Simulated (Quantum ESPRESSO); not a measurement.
## NbW under changes of volume

One of the cells (16.911 Å³/atom); the others are scaled copies at fixed shape and fractional positions:

```xyz
2
Lattice="1.6174 -2.2736 0.0000 1.6174 2.2736 0.0000 0.0000 0.0000 4.5985" Properties=species:S:1:pos:R:3 pbc="T T T"
W     1.6174    0.0000    2.2992
Nb    0.0000    0.0000    0.0000
```

The cell comes from a database or a generator and needn't be the stable form of this composition.

```yaml
Program: Quantum ESPRESSO 7.5
Functional: LDA
Potentials_or_basis: GBRV 1.5 LDA
Cutoff: 762 eV
Density_cutoff: 6095 eV
k_mesh: 10 × 10 × 6
Occupations: fermi-dirac, width 0.05 eV
Spin: no spin polarisation
```

```csv
volume (Å³/atom),energy over the lowest point (meV/atom),pressure (GPa)
15.896,?,?
16.234,0.00,-1.7
16.572,9.01,-6.8
16.911,28.18,-11.3
17.249,56.46,-15.4
17.587,92.94,-19.1
17.925,136.72,-22.3
```

**Question.** What does the run at 15.896 Å³/atom give?

**Answer.** Energy over the lowest point 2.32 meV/atom; pressure 3.9 GPa.

Worked out: A Birch-Murnaghan fit of order 3 (a polynomial in V^(-2/3)) to the other rows has its minimum at 16.13 Å³/atom, just outside them, with B0 = V·E''(V) = 264 GPa and B' = 4.2 at fixed shape and positions, which overstates the stiffness. It gives 2.32 meV/atom at 15.896 Å³/atom, against the run's 2.32, and -dE/dV = 4.0 GPa, against 3.9.

Energies are extrapolated to zero smearing.

Time and hardware: 7 timed runs behind this (LDA single point; inputs of 2 atoms) took 30 to 32 s of wall time each (median 31 s), on 2 MPI ranks of Arm Neoverse V2. Launch command: `OMP_NUM_THREADS=1 mpirun -n 2 pw.x -nk 2 -in pw.in > pw.out`. The hosts were shared with other jobs.
